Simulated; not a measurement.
Runs of the program on BW2. Symmetry: I4/mcm, No. 140, tetragonal system. Conventional cell: a = 5.568 Å, b = 5.568 Å, c = 4.744 Å, α = 90.00°, β = 90.00°, γ = 90.00°. Around W (site symmetry m2m) lie 4 B at 2.38 Å and 3 W at 2.66 to 2.69 Å. B (site symmetry 422) has 2 B at 2.37 Å and 8 W at 2.38 Å as nearest neighbours.

```csv
level,gap on the mesh (eV),pressure (GPa),relaxed volume (Å³/atom)
PBEsol+D4,none,0.0,11.99
PBEsol+D3(BJ),none,0.0,(a)
PBEsol,none,0.0,12.14
PBEsol+D3(BJ)-ATM,none,0.0,11.93
```

Alike in all rows: task relaxation of cell and atoms; potentials or basis built-in PAW; no spin polarisation; cell relaxed; k mesh 7 × 7 × 7; cutoff (eV) 420; smearing fermi-dirac 0.05 eV.

Problem. Fill in the values left out.

Solution. (a) 11.87.

Caveats: the plane-wave basis is chosen anew once the cell has moved, so the energies of steps on either side of that aren't comparable; the PAW data sets come from PBE, with cores solved anew for the run's functional, which leaves a small shift of forces and pressure; pairwise dispersion overbinds metals, which lowers pressure and volume (some runs).

A k mesh can miss the band edges, and the runs leave out spin-orbit coupling on W.

A gap of «none» marks a metal or a gap under the smearing width.

Cost: 4 timed runs behind this (inputs of 6 atoms) needed 22 to 25 s of wall time each, on 2 threads of Arm Neoverse V1. Of these: PBEsol+D4 cell relaxation, 22 s; PBEsol cell relaxation, 23 s; PBEsol+D3(BJ) cell relaxation, 25 s. Each time covers all that its run computed. The hosts were shared, and the program was a development build.
